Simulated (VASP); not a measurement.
# EuO (Fm-3m) in VASP: phonons with PBE+U

Aim: the phonons of EuO with PBE+U.

Program: VASP 6.6.1. These are calculated values, not measurements. Logs are shortened: lines on timing, memory, paths and dates and some standing lists are left out, and cuts for length are marked.

### 1 The cell of the first run

The structure is cubic, space group Fm-3m (No. 225). Conventional cell: a = 5.142 Å, b = 5.142 Å, c = 5.142 Å, α = 90.00°, β = 90.00°, γ = 90.00°. Within 3.4 Å of Eu (site symmetry m-3m) lie 6 O at 2.57 Å. Within 3.4 Å of O (site symmetry m-3m) lie 6 Eu at 2.57 Å.

### 2 Phonons, PBE+U, collinear spin, ferromagnetic start

File INCAR:

```
SYSTEM = EuO
ALGO = Normal ; EDIFF = 1E-8
ENCUT = 520 ; GGA = PE
IBRION = 6 ; ISIF = 2
ISMEAR = 0 ; ISPIN = 2
LASPH = .TRUE. ; LCHARG = .FALSE.
LDAU = .TRUE. ; LDAUJ = 0 0
LDAUL = 3 -1 ; LDAUPRINT = 1
LDAUTYPE = 2 ; LDAUU = 6 0
LMAXMIX = 6 ; LORBIT = 11
LREAL = .FALSE. ; LWAVE = .FALSE.
MAGMOM = -7.44 0 ; NBANDS = 22
NELM = 150 ; NFREE = 2
NSW = 1 ; POTIM = 0.015
PREC = Accurate ; SIGMA = 0.01
```

File KPOINTS:

```
k-points
0
G
  12 12 12
  0 0 0
```

File POSCAR:

```
EuO
1.0
    0.0000000000      2.5709050694      2.5709050694
    2.5709050694      0.0000000000      2.5709050694
    2.5709050694      2.5709050694      0.0000000000
Eu O
1 1
Direct
    0.0000000000      0.0000000000      0.0000000000
    0.5000000000      0.5000000000      0.5000000000
```

Potentials or basis: VASP PAW PBE potentials, release 64 (Eu, O).

Started as:

```
$ cat potpaw_PBE.64/Eu/POTCAR potpaw_PBE.64/O/POTCAR > POTCAR
$ mpirun -np 1 vasp_std > vasp.out
```

OUTCAR:

```text
SYSTEM = EuO
   EDIFF = 1E-8
   ENCUT = 520
   GGA = PE
   IBRION = 6
   ISIF = 2
   ISMEAR = 0
   ISPIN = 2
   LASPH = .TRUE.
   LORBIT = 11
   LREAL = .FALSE.
   NELM = 150
   NFREE = 2
   NSW = 1
   POTIM = 0.015
   PREC = Accurate

 ion  position               nearest neighbor table
   1  0.000  0.000  0.000-   2 2.57   2 2.57   2 2.57   2 2.57   2 2.57   2 2.57
   2  0.500  0.500  0.500-   1 2.57   1 2.57   1 2.57   1 2.57   1 2.57   1 2.57

  LATTYP: Found a face centered cubic cell.
 ALAT       =     5.1418101388

  Lattice vectors:

 A1 = (   0.0000000000,   2.5709050694,   2.5709050694)
 A2 = (   2.5709050694,   0.0000000000,   2.5709050694)
 A3 = (   2.5709050694,   2.5709050694,   0.0000000000)

Analysis of symmetry for initial positions (statically):
=====================================================================
 Subroutine PRICEL returns:
 Original cell was already a primitive cell.

 Routine SETGRP: Setting up the symmetry group for a
 face centered cubic supercell.

 Subroutine GETGRP returns: Found 48 space group operations
 (whereof 48 operations were pure point group operations)
 out of a pool of 48 trial point group operations.

The static configuration has the point symmetry O_h .

Analysis of symmetry for dynamics (positions and initial velocities):
=====================================================================
 Subroutine PRICEL returns:
 Original cell was already a primitive cell.

 Routine SETGRP: Setting up the symmetry group for a
 face centered cubic supercell.

 Subroutine GETGRP returns: Found 48 space group operations
 (whereof 48 operations were pure point group operations)
 out of a pool of 48 trial point group operations.

The dynamic configuration has the point symmetry O_h .

Analysis of structural, dynamic, and magnetic symmetry:
=====================================================================
 Subroutine PRICEL returns:
 Original cell was already a primitive cell.

 Routine SETGRP: Setting up the symmetry group for a
 face centered cubic supercell.

 Subroutine GETGRP returns: Found 48 space group operations
 (whereof 48 operations were pure point group operations)
 out of a pool of 48 trial point group operations.

The overall configuration has the point symmetry O_h .

 Subroutine INISYM returns: Found 48 space group operations
 (whereof 48 operations are pure point group operations),
 and found     1 'primitive' translations

----------------------------------------------------------------------------------------

                                     Primitive cell

  volume of cell :      33.9851

  direct lattice vectors                    reciprocal lattice vectors
[... 290 lines left out ...]
  0.0016  0.0000  0.0025 -0.0000  0.0000 -0.0000 -0.0000
  0.0000  0.0000 -0.0000  0.0045  0.0000 -0.0000 -0.0000
 -0.0000  0.0000  0.0000  0.0000  0.0025 -0.0000 -0.0016
 -0.0000  0.0000 -0.0000 -0.0000 -0.0000  0.0013  0.0000
 -0.0000 -0.0000 -0.0000 -0.0000 -0.0016  0.0000  0.0033

spin component  2

  0.9737  0.0000 -0.0011 -0.0000 -0.0000  0.0000  0.0000
  0.0000  0.9630  0.0000 -0.0000 -0.0000 -0.0000  0.0000
 -0.0011  0.0000  0.9743  0.0000  0.0000 -0.0000  0.0000
 -0.0000 -0.0000  0.0000  0.9729 -0.0000  0.0000 -0.0000
 -0.0000 -0.0000  0.0000 -0.0000  0.9743  0.0000  0.0011
  0.0000 -0.0000 -0.0000  0.0000  0.0000  0.9751 -0.0000
  0.0000  0.0000  0.0000 -0.0000  0.0011 -0.0000  0.9737

 occupancies and eigenvectors

  o =  0.0000  v = -0.0000 -1.0000  0.0000  0.0000  0.0000  0.0000 -0.0000  0.0000  0.0000  0.0000  0.0000  0.0000  0.0000  0.0000      0.0000  0.0000  0.0000  0.0000  0.0000  0.0000  0.0000  0.0000  0.0000  0.0000  0.0000  0.0000  0.0000  0.0000
  o =  0.0013  v = -0.0000  0.0000  0.0000 -0.0000 -0.7906 -0.0000 -0.6124  0.0000  0.0000  0.0000  0.0000  0.0000  0.0000  0.0000      0.0000  0.0000  0.0000  0.0000  0.0000  0.0000  0.0000  0.0000  0.0000  0.0000  0.0000  0.0000  0.0000  0.0000
  o =  0.0013  v = -0.6122  0.0000  0.7907  0.0000  0.0000  0.0000  0.0000  0.0000  0.0000  0.0000  0.0000  0.0000  0.0000  0.0000      0.0000  0.0000  0.0000  0.0000  0.0000  0.0000  0.0000  0.0000  0.0000  0.0000  0.0000  0.0000  0.0000  0.0000
  o =  0.0013  v =  0.0000  0.0000 -0.0000  0.0003 -0.0000  1.0000 -0.0000  0.0000  0.0000  0.0000  0.0000  0.0000  0.0000  0.0000      0.0000  0.0000  0.0000  0.0000  0.0000  0.0000  0.0000  0.0000  0.0000  0.0000  0.0000  0.0000  0.0000  0.0000
  o =  0.0045  v = -0.7907  0.0000 -0.6122  0.0002  0.0000 -0.0000 -0.0000  0.0000  0.0000  0.0000  0.0000  0.0000  0.0000  0.0000      0.0000  0.0000  0.0000  0.0000  0.0000  0.0000  0.0000  0.0000  0.0000  0.0000  0.0000  0.0000  0.0000  0.0000
  o =  0.0045  v =  0.0002  0.0000  0.0001  1.0000 -0.0000 -0.0003  0.0000  0.0000  0.0000  0.0000  0.0000  0.0000  0.0000  0.0000      0.0000  0.0000  0.0000  0.0000  0.0000  0.0000  0.0000  0.0000  0.0000  0.0000  0.0000  0.0000  0.0000  0.0000
  o =  0.0045  v =  0.0000  0.0000  0.0000  0.0000  0.6124 -0.0000 -0.7906  0.0000  0.0000  0.0000  0.0000  0.0000  0.0000  0.0000      0.0000  0.0000  0.0000  0.0000  0.0000  0.0000  0.0000  0.0000  0.0000  0.0000  0.0000  0.0000  0.0000  0.0000
  o =  0.9630  v =  0.0000  0.0000  0.0000  0.0000  0.0000  0.0000  0.0000  0.0000  1.0000  0.0000 -0.0000 -0.0000  0.0000  0.0000      0.0000  0.0000  0.0000  0.0000  0.0000  0.0000  0.0000  0.0000  0.0000  0.0000  0.0000  0.0000  0.0000  0.0000
  o =  0.9729  v =  0.0000  0.0000  0.0000  0.0000  0.0000  0.0000  0.0000 -0.0000  0.0000 -0.0000  1.0000  0.0000 -0.0029 -0.0000      0.0000  0.0000  0.0000  0.0000  0.0000  0.0000  0.0000  0.0000  0.0000  0.0000  0.0000  0.0000  0.0000  0.0000
  o =  0.9729  v =  0.0000  0.0000  0.0000  0.0000  0.0000  0.0000  0.0000 -0.7923  0.0000 -0.6101 -0.0000 -0.0000  0.0000  0.0000      0.0000  0.0000  0.0000  0.0000  0.0000  0.0000  0.0000  0.0000  0.0000  0.0000  0.0000  0.0000  0.0000  0.0000
  o =  0.9729  v =  0.0000  0.0000  0.0000  0.0000  0.0000  0.0000  0.0000  0.0000 -0.0000  0.0000  0.0000 -0.6124 -0.0000  0.7906      0.0000  0.0000  0.0000  0.0000  0.0000  0.0000  0.0000  0.0000  0.0000  0.0000  0.0000  0.0000  0.0000  0.0000
  o =  0.9751  v =  0.0000  0.0000  0.0000  0.0000  0.0000  0.0000  0.0000  0.0001  0.0000 -0.0001 -0.0029 -0.0000 -1.0000 -0.0000      0.0000  0.0000  0.0000  0.0000  0.0000  0.0000  0.0000  0.0000  0.0000  0.0000  0.0000  0.0000  0.0000  0.0000
  o =  0.9751  v =  0.0000  0.0000  0.0000  0.0000  0.0000  0.0000  0.0000  0.6101  0.0000 -0.7923  0.0000  0.0000  0.0001  0.0000      0.0000  0.0000  0.0000  0.0000  0.0000  0.0000  0.0000  0.0000  0.0000  0.0000  0.0000  0.0000  0.0000  0.0000
  o =  0.9751  v =  0.0000  0.0000  0.0000  0.0000  0.0000  0.0000  0.0000  0.0000 -0.0000 -0.0000 -0.0000 -0.7906  0.0000 -0.6124      0.0000  0.0000  0.0000  0.0000  0.0000  0.0000  0.0000  0.0000  0.0000  0.0000  0.0000  0.0000  0.0000  0.0000

--------------------------------------- Ionic step        5  -------------------------------------------

 number of electron      22.9999993 magnetization      -6.9999994

 Free energy of the ion-electron system (eV)
  ---------------------------------------------------
  ext. energy  EPLUGINS =         0.00000000
  ---------------------------------------------------
  free energy    TOTEN  =       -21.12939579 eV

  energy without entropy =      -21.12939389  energy(sigma->0) =      -21.12939484

 E-fermi :   3.6554     XC(G=0): -10.7635

 val. band max:        3.6440075602   @ k =   0.5000   0.5000   0.0000
 cond. band min:       3.6680598970   @ k =   0.0000   0.0000   0.0000
 fundamental gap:      0.0240523368
 Fermi energy:         3.6553930977

 spin component 1

 k-point     1 :       0.0000    0.0000    0.0000
  band No.  band energies     occupation
      1     -32.9075      1.00000
      2     -14.0540      1.00000
      3     -12.2590      1.00000
      4     -12.2590      1.00000
      5     -12.2587      1.00000
      6       1.0501      1.00000
[... 1224 lines left out ...]
  FREE ENERGIE OF THE ION-ELECTRON SYSTEM (eV)
  ---------------------------------------------------
  free  energy   TOTEN  =       -21.1293957876 eV

  energy  without entropy=      -21.1293938864  energy(sigma->0) =      -21.12939484

 INTERNAL STRAIN TENSORS FROM DISPLACED ATOMS
 ============================================

 INTERNAL STRAIN TENSOR FOR ION    1 for displacements in x,y,z  (eV/Angst):
          X           Y           Z          XY          YZ          ZX
  --------------------------------------------------------------------------------
  x     0.00000     0.00000     0.00000     0.00000     0.00000     0.00000
  y     0.00000     0.00000     0.00000     0.00000     0.00000     0.00000
  z     0.00000     0.00000     0.00000     0.00000     0.00000     0.00000

 INTERNAL STRAIN TENSOR FOR ION    2 for displacements in x,y,z  (eV/Angst):
          X           Y           Z          XY          YZ          ZX
  --------------------------------------------------------------------------------
  x     0.00000     0.00000     0.00000     0.00000     0.00000     0.00000
  y     0.00000     0.00000     0.00000     0.00000     0.00000     0.00000
  z     0.00000     0.00000     0.00000     0.00000     0.00000     0.00000

 Eigenvectors and eigenvalues of the dynamical matrix
 ----------------------------------------------------

   1 f  =    5.104870 THz    32.074844 2PiTHz  170.280136 cm-1    21.112037 meV
             X         Y         Z           dx          dy          dz
      0.000000  0.000000  0.000000     0.000000    0.306341    0.000000
      2.570905  2.570905  2.570905     0.000000   -0.951922    0.000000
[... 21 lines left out ...]
   6 f/i=    0.012326 THz     0.077447 2PiTHz    0.411153 cm-1     0.050976 meV
             X         Y         Z           dx          dy          dz
      0.000000  0.000000  0.000000     0.065814   -0.889675    0.332118
      2.570905  2.570905  2.570905     0.021180   -0.286309    0.106880

 ELASTIC MODULI CONTR FROM IONIC RELAXATION (kBar)
 Direction    XX          YY          ZZ          XY          YZ          ZX
 --------------------------------------------------------------------------------
 XX           0.0000      0.0000      0.0000      0.0000      0.0000      0.0000
 YY           0.0000      0.0000      0.0000      0.0000      0.0000      0.0000
 ZZ           0.0000      0.0000      0.0000      0.0000      0.0000      0.0000
 XY           0.0000      0.0000      0.0000      0.0000      0.0000      0.0000
 YZ           0.0000      0.0000      0.0000      0.0000      0.0000      0.0000
 ZX           0.0000      0.0000      0.0000      0.0000      0.0000      0.0000
 --------------------------------------------------------------------------------

 total charge

# of ion       s       p       d       f       tot
--------------------------------------------------
    1        2.033   5.803   0.304   6.816  14.955
    2        1.555   3.407   0.000   0.000   4.962
--------------------------------------------------
tot          3.588   9.210   0.304   6.816  19.917

 magnetization (x)

# of ion       s       p       d       f       tot
--------------------------------------------------
    1        0.014   0.114  -0.071  -6.782  -6.726
    2        0.005   0.089   0.000   0.000   0.094
--------------------------------------------------
tot          0.019   0.203  -0.071  -6.782  -6.632
```

Wall time 32 min (1 thread of Intel Xeon 8259CL, shared host); peak memory 0.45 GiB.

What came out:

```yaml
Net_moment: -7.00 μB per cell
Site_moments: Eu -6.73; O +0.09 μB
Valence_electrons_inside_the_program's_atomic_spheres: Eu 14.96; O 4.96
Highest_phonon_frequency_at_Γ_LO-TO_splitting_left_out: 170 cm⁻¹
```

Phonon frequencies in cm⁻¹ (negative: imaginary):
```tsv
q point	frequencies
(0.000, 0.000, 0.000)	0 0 0 170 170 170
```

Eigenvalues of the final occupation matrices:
| site | spin | trace | eigenvalues |
| --- | --- | --- | --- |
| site 1 f | 1 | 0.02 | 0.00 0.00 0.00 0.00 0.00 0.00 0.00 |
| site 1 f | 2 | 6.81 | 0.96 0.97 0.97 0.97 0.98 0.98 0.98 |

Caveat: the cell stands under pressure or tension, which shifts response properties; spin-orbit coupling is left out, which moves the levels of the heavy elements; a cell with one magnetic atom can't hold antiferromagnetic order, which such compounds often take. The state reached can hang on the start; a lower one may exist.
